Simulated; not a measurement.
Telling polymorphs of MgIn₂O₄ apart by ¹¹⁵In

Level of theory: DFT, PBE, plane waves and PAW, scalar-relativistic, 420 eV cutoff. Q(¹¹⁵In) = 772.0 mb, I = 9/2. The cells come from the Materials Project (computed, not necessarily observed phases), with the atoms as given or relaxed (PBE, cell held). Spin–orbit coupling is left out.

Question: Rank the structures by their largest ¹¹⁵In |C_Q|, smallest first.
A. Fd-3m, 14 atoms in the cell run; In site: 6 O at 2.21 Å
B. Imma, 14 atoms in the cell run; In sites: (1) 4 O at 2.10–2.11 Å. (2) 6 O at 2.18–2.20 Å.

Answer: A (28.8 MHz), B (68.5 MHz).

Cost: of two timed runs behind this, the shorter needed 24 s of wall time and the longer 26 s, on one thread of Arm Neoverse N1 or Intel Xeon 6975P-C (Granite Rapids). Shared hosts; development build.
